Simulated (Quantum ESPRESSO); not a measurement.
Runs of Quantum ESPRESSO 7.5 on MnSe. It takes space group Fm-3m (No. 225, cubic). The conventional cell has a = 5.448 Å, b = 5.448 Å, c = 5.448 Å, α = 90.00°, β = 90.00°, γ = 90.00°. Mn (site symmetry m-3m) has 6 Se at 2.72 Å as nearest neighbours. Around Se (site symmetry m-3m) lie 6 Mn at 2.72 Å. 

```tsv
task	spin	U	cutoff (eV)	smearing	magnetic state asked for	startingwfc	dos occupations	other keys	gap on the mesh (eV)	pressure (GPa)	moment (μB)
single point	collinear, ferromagnetic start	Mn d U = 5 eV	612	gaussian 0.05 eV	free	-	-	-	1.22	5.1	5.00
single point	off	Mn d U = 4 eV	612	gaussian 0.05 eV	nm	-	-	-	none	(b)	-
single point	collinear, ferromagnetic start	Mn d U = 7 eV	544	gaussian 0.05 eV	free	random	-	ecut_scale = 0.9; startingwfc = random	(a)	7.5	5.00
projected density of states	collinear, ferromagnetic start	Mn d U = 2 eV	612	gaussian 0.05 eV	free	-	tetrahedra_opt	-	0.44	1.4	5.00
single point	collinear, zero start	Mn d U = 4 eV	612	fermi-dirac 0.1 eV	nm_spin	-	-	smearing = fermi-dirac; width = 0.1	none	-15.3	0.00
```

Alike in all rows: level PBEsol+U; potentials or basis GBRV 1.5 PBEsol; cell as given; k mesh 3 × 3 × 3; the mesh is coarse, so values aren't converged.

Fill in the values left out.

(a) 1.24; (b) -15.9.

Caveats: all runs use coarse meshes; an odd mesh through Γ misses points on the zone boundary, where band edges often lie (some runs); a cell with one magnetic atom can't hold antiferromagnetic order, which such compounds often take (some runs); U without spin polarisation on a metal has little footing (some runs).

A k mesh can miss the band edges, and the runs leave out spin-orbit coupling on Se.

A gap of «none» marks a metal or a gap under the smearing width.

Run times: 5 timed runs behind this (inputs of 2 atoms) took 11 to 24 s of wall time each (median 15 s), on one thread of AMD EPYC 9R14 (Zen 4). Launch command of the longest: `OMP_NUM_THREADS=1 pw.x -in pw.in > pw.out`. The hosts were shared with other jobs, which can slow a run.
